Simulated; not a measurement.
**CuAgS: magnetic order and moments**

Aim, for CuAgS: make a base run at the listed cell, then find which magnetic order is lowest.

Program: an electronic-structure code. Level of theory: DFT PBE, scalar-relativistic, plane waves, PAW. These are calculated values, not measurements.

### Step 1. The starting structure

It takes space group Cmcm (No. 63, orthorhombic). The conventional cell has a = 4.060 Å, b = 6.660 Å, c = 7.990 Å, α = 90.00°, β = 90.00°, γ = 90.00°. Around Cu (site symmetry m2m) lie 3 S at 2.26 to 2.29 Å. Ag (site symmetry 2/m) is surrounded by 2 S at 2.40 Å. S (site symmetry m2m) is surrounded by 3 Cu at 2.26 to 2.29 Å and 2 Ag at 2.40 Å.

Coordinates:

```
CELL_PARAMETERS angstrom
2.03000 -3.33000 0.00000
2.03000 3.33000 0.00000
0.00000 0.00000 7.99000
ATOMIC_POSITIONS crystal
Cu 0.54000 0.46000 0.25000
Cu 0.46000 0.54000 0.75000
Ag 0.00000 0.00000 0.00000
Ag 0.00000 0.00000 0.50000
S 0.20000 0.80000 0.25000
S 0.80000 0.20000 0.75000
```

Source of the structure: the Crystallography Open Database. It is taken as it stands there.

### Step 2. A first look at the start

Contents of input.yaml:

```yaml
crystal:
  lattice:
    - [2.03, -3.33, 0.0]
    - [2.03, 3.33, 0.0]
    - [0.0, 0.0, 7.99]
  atoms:
    - { symbol: Cu, position: [0.54, 0.46, 0.25], spin: 1.0 }
    - { symbol: Cu, position: [0.46, 0.54, 0.75], spin: 1.0 }
    - { symbol: Ag, position: [0.0, 0.0, 0.0] }
    - { symbol: Ag, position: [0.0, 0.0, 0.5] }
    - { symbol: S, position: [0.2, 0.8, 0.25] }
    - { symbol: S, position: [0.8, 0.2, 0.75] }
basis:
  ecutwfc: 420
kpoints:
  mp_grid: { grid: [6, 6, 2] }
hamiltonian:
  xc: pbe
scf:
  occupations: { method: gaussian, width: 0.1 }
output:
  forces: true
  stress: true
  eigenvalues: true
  populations: true
magnetization:
  spin_polarized: true
```

The run is started by

```sh
$ dft run input.yaml --threads 1 --pin off --max-ram 2560MiB --backend cpu --events-out ev --progress --plain --runs-dir out
```

Log, cut to the lines that bear on the results:

```text
[...]
WARN: the starting moments were not kept: the SCF closed with an absolute magnetisation of 4.7e-6 μB, where they sum to 2 μB in size (2 sites). That is at most 0.1 of that sum. Measured as dr2_m measures the in/out step, that magnetisation stands 1.3e-12 eV from none, at or under the [...]
SCF converged after 16 iterations
Magnetization: -0.0000 μB (44.0000 up, 44.0000 down)
Absolute magnetization: 0.0000 μB (∫|ρ↑−ρ↓|, with the PAW one-centre terms)
Spin contamination: 0.0000 ħ² per cell (⟨S²⟩ above its minimum at these occupations)
Per-site moments (μB) at R_I (Å): [(7.69458997444782e-8, 0.934065), (7.694589941268312e-8, 0.934065), (1.655401549792733e-7, 0.9903634703867881), (1.6554015496238778e-7, 0.9903634703867881), (5.686031549121671e-7, 0.934065), (5.68603154774535e-7, 0.934065)]
Free energy (F): -30236.151343 eV
[...]
E sigma→0 (E₀):  -30236.151340 eV
Entropy (-TS):   -0.000005 eV (-0.001 meV/atom)
Fermi energy:    11.750421 eV
[...]
--- Forces (eV/Å), atoms counted from 1 ---
  atom   1  Cu    -0.00000000    -0.19294590     0.00000000
  atom   2  Cu     0.00000000     0.19294590     0.00000000
  atom   3  Ag     0.00000000    -0.00000000    -0.00000000
  atom   4  Ag     0.00000000    -0.00000000     0.00000000
  atom   5  S      0.00000000    -0.00714310     0.00000000
  atom   6  S     -0.00000000     0.00714310     0.00000000
[...]
--- Stress (GPa, compression-positive) ---
        0.140924       0.000000      -0.000000
        0.000000       3.987253      -0.000000
       -0.000000      -0.000000       4.690206
  P = ⅓ Tr σ = 2.9395 GPa (29.395 kbar)
--- Band table (eV; the first three rows and the last of 52) ---
[...]
--- Löwdin populations: 6 sites ---
  site symbol       q [e]    m [muB]
     0     Cu     18.4928    -0.0000
     1     Cu     18.4928    -0.0000
     2     Ag     18.5641    -0.0000
     3     Ag     18.5641    -0.0000
     4      S      6.6786     0.0000
     5      S      6.6786     0.0000
  spilling = 0.006012 (of n_electrons = 88.000000)
```

Wall time 33 s (1 thread of Intel Xeon Platinum 8259CL at 2.50GHz (Skylake/Cascade Lake), shared host); peak memory 0.58 GiB.

By site:

```
atom  Löwdin electrons
 Cu1             18.49
 Cu2             18.49
 Ag3             18.56
 Ag4             18.56
  S5              6.68
  S6              6.68
```

The Löwdin counts miss 0.53 of the 88 electrons, which the atomic orbitals do not span, so they are no charges.

Read-out: pressure 2.9 GPa, largest force 0.19 eV/Å, gap on this mesh 0.49 eV. The gap decides the next run's mesh: 10×10×6 points and a smearing of 0.02 eV.

### Step 3. The base run, for reference

Contents of input.yaml:

```yaml
crystal:
  lattice:
    - [2.03, -3.33, 0.0]
    - [2.03, 3.33, 0.0]
    - [0.0, 0.0, 7.99]
  atoms:
    - { symbol: Cu, position: [0.54, 0.46, 0.25] }
    - { symbol: Cu, position: [0.46, 0.54, 0.75] }
    - { symbol: Ag, position: [0.0, 0.0, 0.0] }
    - { symbol: Ag, position: [0.0, 0.0, 0.5] }
    - { symbol: S, position: [0.2, 0.8, 0.25] }
    - { symbol: S, position: [0.8, 0.2, 0.75] }
basis:
  ecutwfc: 420
kpoints:
  mp_grid: { grid: [10, 10, 6] }
hamiltonian:
  xc: pbe
scf:
  occupations: { method: gaussian, width: 0.02 }
output:
  forces: true
  stress: true
  eigenvalues: true
  populations: true
  write_density: true
  write_potential: true
  elf: true
  volumetric_format: npy
```

The run is started by

```sh
$ dft run input.yaml --threads 1 --pin off --max-ram 2560MiB --backend cpu --events-out ev --progress --plain --runs-dir out
```

Log, cut to the lines that bear on the results:

```text
Warning: RAYON_NUM_THREADS=1 ignored (pool sized by the plan → 1); use --threads N
[...]
Pseudopotentials: kind: paw
Pseudopotential: Cu, paw, valence charge 19, recommended cutoff 420 eV (normal), Cu.paw
Pseudopotential: Ag, paw, valence charge 19, recommended cutoff 420 eV (normal), Ag.paw
Pseudopotential: S, paw, valence charge 6, recommended cutoff 420 eV (normal), S.paw
Functional definition: PBE
[...]
Crystal: 6 atoms, lattice volume = 108.023 Å³
Basis set: ecut = 420 eV, 2115 PW (Γ), exchange–correlation on 54×54×108 points (8 copies of the dense FFT grid, shifted against one another)
Bands: 53, of which v1, the nominal top of the filled ones, is band 44 counted from 1 (43 counted from 0)
Symmetry: 8 space group operations
Space group: Cmcm (ITA 63), of the structure as read, at distance tolerance 4.8e-5 Å
k-points: 124 of 600
[...]
SCF converged after 8 iterations
Free energy (F): -30236.155412 eV
[...]
E sigma→0 (E₀):  -30236.155412 eV
Fermi energy:    11.764170 eV
[...]
--- Forces (eV/Å), atoms counted from 1 ---
  atom   1  Cu    -0.00000000    -0.19130745     0.00000000
  atom   2  Cu     0.00000000     0.19130745     0.00000000
  atom   3  Ag     0.00000000    -0.00000000    -0.00000000
  atom   4  Ag     0.00000000    -0.00000000     0.00000000
  atom   5  S      0.00000000    -0.00937960     0.00000000
  atom   6  S     -0.00000000     0.00937960     0.00000000
[...]
--- Stress (GPa, compression-positive) ---
        0.128910       0.000000       0.000000
        0.000000       3.953344      -0.000000
        0.000000      -0.000000       4.682077
  P = ⅓ Tr σ = 2.9214 GPa (29.214 kbar)
--- Band table (eV; the first three rows and the last of 124) ---
[...]
--- Löwdin populations: 6 sites ---
  site symbol       q [e]
     0     Cu     18.4936
     1     Cu     18.4936
     2     Ag     18.5633
     3     Ag     18.5633
     4      S      6.6779
     5      S      6.6779
  spilling = 0.006028 (of n_electrons = 88.000000)
```

It took 58 s on 1 thread of Intel Xeon Platinum 8259CL at 2.50GHz (Skylake/Cascade Lake), shared host; peak memory 0.77 GiB.

Site by site:

```csv
atom,Löwdin electrons
Cu1,18.49
Cu2,18.49
Ag3,18.56
Ag4,18.56
S5,6.68
S6,6.68
```

The Löwdin counts miss 0.53 of the 88 electrons, which the atomic orbitals do not span, so they are no charges.

The maps below are laid out on this run's own conventional cell (a, b, c = 4.060, 6.660, 7.990 Å).

Density in a lattice plane of the grid's cell (edges 6.66 and 7.99 Å, at 0.000 of the third edge), which holds Cu and Ag and S.

Ten even steps from ' ' (0.03 e/Å³) to '@' (62.16 e/Å³):
```
....                                  ..
                                        
                                        
                    ..::                
                    ++@@--              
                    ..::                
                                        
                                        
....                                  ..
--::                                  ::
....                                  ..
                                        
                                        
                  ::..                  
                --@@++                  
                  ::..                  
                                        
                                        
....                                  ..
--::                                  ::
```
Columns run along the first of these edges and rows up along the second, over one cell in 20 and 20 even steps from the bottom left corner. Atoms in the plane (fractional): Cu at (0.46, 0.25), Cu at (0.54, 0.75), Ag at (0.00, 0.00), Ag at (0.00, 0.50), S at (0.80, 0.25), S at (0.20, 0.75).

ELF in the same plane.

Ten even steps from '0' (0.02) to '9' (0.91):
```
76411100001100001246
43235642111111000124
12699885211211100011
26874797224531110001
36710398228952110001
26874797224531110001
12699885211211100011
43235642111111000124
76411100001100001246
97531000000000001357
76421000011000011146
44210001111112465323
11100011121125889962
21000111354227974786
31000112598228930176
21000111354227974786
11100011121125889962
44210001111112465323
76421000011000011146
97531000000000001357
```
Columns run along the first of these edges and rows up along the second, over one cell in 20 and 20 even steps from the bottom left corner. Atoms in the plane (fractional): Cu at (0.46, 0.25), Cu at (0.54, 0.75), Ag at (0.00, 0.00), Ag at (0.00, 0.50), S at (0.80, 0.25), S at (0.20, 0.75).

Both are smooth fields of the valence electrons: close to the nuclei they are not physical.

Maxima of ELF outside the ion cores: 0.90 on the S–Cu line, 0.8 Å from S; 0.84 on the S–Ag line, 0.8 Å from S.

Result: -5039.3592 eV/atom at zero smearing, pressure 2.92 GPa, largest force 0.191 eV/Å and a gap of 0.51 eV on the mesh.

### Step 4. Start: large parallel starting moments

input.yaml, as its differences from that of step 3:

```diff
@@ -6,4 +6,4 @@
   atoms:
-    - { symbol: Cu, position: [0.54, 0.46, 0.25] }
-    - { symbol: Cu, position: [0.46, 0.54, 0.75] }
+    - { symbol: Cu, position: [0.54, 0.46, 0.25], spin: 2.5 }
+    - { symbol: Cu, position: [0.46, 0.54, 0.75], spin: 2.5 }
     - { symbol: Ag, position: [0.0, 0.0, 0.0] }
@@ -25,5 +25,3 @@
   populations: true
-  write_density: true
-  write_potential: true
-  elf: true
-  volumetric_format: npy
+magnetization:
+  spin_polarized: true
```

The run is started by

```sh
$ dft run input.yaml --threads 1 --pin off --max-ram 2560MiB --backend cpu --events-out ev --progress --plain --runs-dir out
```

Log, cut to the lines that bear on the results:

```text
Warning: RAYON_NUM_THREADS=1 ignored (pool sized by the plan → 1); use --threads N
[...]
Pseudopotentials: kind: paw
Pseudopotential: Cu, paw, valence charge 19, recommended cutoff 420 eV (normal), Cu.paw
Pseudopotential: Ag, paw, valence charge 19, recommended cutoff 420 eV (normal), Ag.paw
Pseudopotential: S, paw, valence charge 6, recommended cutoff 420 eV (normal), S.paw
Functional definition: PBE
[...]
Crystal: 6 atoms, lattice volume = 108.023 Å³
Basis set: ecut = 420 eV, 2115 PW (Γ), exchange–correlation on 54×54×108 points (8 copies of the dense FFT grid, shifted against one another)
Bands: 56, of which v1, the nominal top of the filled ones, is band 44 counted from 1 (43 counted from 0)
Symmetry: 8 space group operations
Space group: Cmcm (ITA 63), of the structure as read, at distance tolerance 4.8e-5 Å
Magnetic group: BNS 63.457 (UNI 555), of the structure as read, at distance tolerance 4.8e-5 Å
k-points: 124 of 600
[...]
Starting moments: Σ|m| = 5 μB on 2 of 6 sites
[...]
WARN: the starting moments were not kept: the SCF closed with an absolute magnetisation of 3.7e-6 μB, where they sum to 5 μB in size (2 sites). That is at most 0.1 of that sum. Measured as dr2_m measures the in/out step, that magnetisation stands 2.7e-12 eV from none, at or under the [...]
Free energy (F): -30236.155413 eV
[...]
E sigma→0 (E₀):  -30236.155413 eV
Fermi energy:    11.764237 eV
[...]
--- Forces (eV/Å), atoms counted from 1 ---
  atom   1  Cu    -0.00000000    -0.19130140     0.00000000
  atom   2  Cu     0.00000000     0.19130140     0.00000000
  atom   3  Ag    -0.00000000    -0.00000000    -0.00000000
  atom   4  Ag     0.00000000    -0.00000000     0.00000000
  atom   5  S      0.00000000    -0.00939173     0.00000000
  atom   6  S     -0.00000000     0.00939173     0.00000000
[...]
--- Stress (GPa, compression-positive) ---
        0.128241       0.000000       0.000000
        0.000000       3.952905      -0.000000
        0.000000      -0.000000       4.681855
  P = ⅓ Tr σ = 2.9210 GPa (29.210 kbar)
--- Band table (eV; the first three rows and the last of 248) ---
[...]
--- Löwdin populations: 6 sites ---
  site symbol       q [e]    m [muB]
     0     Cu     18.4935     0.0000
     1     Cu     18.4935     0.0000
     2     Ag     18.5633    -0.0000
     3     Ag     18.5633    -0.0000
     4      S      6.6779    -0.0000
     5      S      6.6779    -0.0000
  spilling = 0.006028 (of n_electrons = 88.000000)
```

Run time: 2.5 min. Hardware: 1 thread of Intel Xeon Platinum 8259CL at 2.50GHz (Skylake/Cascade Lake), shared host; peak memory 1.1 GiB.

Read-out: -5039.3592 eV/atom at zero smearing, pressure 2.92 GPa, largest force 0.191 eV/Å and a gap of 0.51 eV on the mesh. The moments have vanished. The log warns that the starting moments were lost.

### Step 5. Start: antiferromagnetic in the cell, signs +-

input.yaml, as its differences from that of step 4:

```diff
@@ -6,4 +6,4 @@
   atoms:
-    - { symbol: Cu, position: [0.54, 0.46, 0.25], spin: 2.5 }
-    - { symbol: Cu, position: [0.46, 0.54, 0.75], spin: 2.5 }
+    - { symbol: Cu, position: [0.54, 0.46, 0.25], spin: 1.0 }
+    - { symbol: Cu, position: [0.46, 0.54, 0.75], spin: -1.0 }
     - { symbol: Ag, position: [0.0, 0.0, 0.0] }
```

The run is started by

```sh
$ dft run input.yaml --threads 1 --pin off --max-ram 2560MiB --backend cpu --events-out ev --progress --plain --runs-dir out
```

Log, cut to the lines that bear on the results:

```text
Warning: RAYON_NUM_THREADS=1 ignored (pool sized by the plan → 1); use --threads N
[...]
Pseudopotentials: kind: paw
Pseudopotential: Cu, paw, valence charge 19, recommended cutoff 420 eV (normal), Cu.paw
Pseudopotential: Ag, paw, valence charge 19, recommended cutoff 420 eV (normal), Ag.paw
Pseudopotential: S, paw, valence charge 6, recommended cutoff 420 eV (normal), S.paw
Functional definition: PBE
[...]
Crystal: 6 atoms, lattice volume = 108.023 Å³
Basis set: ecut = 420 eV, 2115 PW (Γ), exchange–correlation on 54×54×108 points (8 copies of the dense FFT grid, shifted against one another)
Bands: 54, of which v1, the nominal top of the filled ones, is band 44 counted from 1 (43 counted from 0)
Symmetry: 4 space group operations
Space group: Amm2 (ITA 38), of the structure as read, at distance tolerance 4.8e-5 Å
Magnetic group: BNS 63.460 (UNI 558), of the structure as read, at distance tolerance 4.8e-5 Å
k-points: 124 of 600 (time reversal used)
[...]
Starting moments: Σ|m| = 2 μB on 2 of 6 sites
[...]
WARN: the starting moments were not kept: the SCF closed with an absolute magnetisation of 6.4e-6 μB, where they sum to 2 μB in size (2 sites). That is at most 0.1 of that sum. Measured as dr2_m measures the in/out step, that magnetisation stands 6.8e-12 eV from none, at or under the [...]
Free energy (F): -30236.155413 eV
[...]
E sigma→0 (E₀):  -30236.155413 eV
Fermi energy:    11.764245 eV
[...]
--- Forces (eV/Å), atoms counted from 1 ---
  atom   1  Cu    -0.00000000    -0.19130150     0.00000000
  atom   2  Cu     0.00000000     0.19130155     0.00000000
  atom   3  Ag     0.00000000     0.00000002    -0.00000003
  atom   4  Ag     0.00000000     0.00000002     0.00000003
  atom   5  S      0.00000000    -0.00939607     0.00000000
  atom   6  S     -0.00000000     0.00939599     0.00000000
[...]
--- Stress (GPa, compression-positive) ---
        0.128213       0.000000      -0.000000
        0.000000       3.952909       0.000000
       -0.000000       0.000000       4.681862
  P = ⅓ Tr σ = 2.9210 GPa (29.210 kbar)
--- Band table (eV; the first three rows and the last of 248) ---
[...]
--- Löwdin populations: 6 sites ---
  site symbol       q [e]    m [muB]
     0     Cu     18.4935     0.0000
     1     Cu     18.4935    -0.0000
     2     Ag     18.5633     0.0000
     3     Ag     18.5633     0.0000
     4      S      6.6779    -0.0000
     5      S      6.6779     0.0000
  spilling = 0.006028 (of n_electrons = 88.000000)
```

It took 4.6 min on 1 thread of Intel Xeon Platinum 8259CL at 2.50GHz (Skylake/Cascade Lake), shared host; peak memory 1.1 GiB.

Result: -5039.3592 eV/atom at zero smearing, pressure 2.92 GPa, largest force 0.191 eV/Å and a gap of 0.51 eV on the mesh. The moments have vanished. The log warns that the starting moments were lost.

### Step 6. The magnetic starts in order of energy

All runs keep the base geometry. Signs run over the atoms with starting moments. Energies are extrapolated to zero smearing. Site moments are spin moments in atom-centred spheres that scale with the neighbour distance.

```
                                  start                    ends  energy above the lowest (meV/atom)  site moments (μB)  gap on the mesh (eV)  pressure (GPa)  CPU time
                                no spin  non-magnetic (imposed)                                0.00               none                  0.51             2.9      59 s
        large parallel starting moments            non-magnetic                                0.00     none over 0.05                  0.51             2.9   2.5 min
antiferromagnetic in the cell, signs +-            non-magnetic                                0.00     none over 0.05                  0.51             2.9   4.6 min
```

### Step 7. Results

```
      quantity                                                               value
      base run  pressure 2.9 GPa, largest force 0.19 eV/Å, gap on the mesh 0.51 eV
magnetic state                           non-magnetic from all starts in the table
```

What this shows: No start in the table keeps a moment.
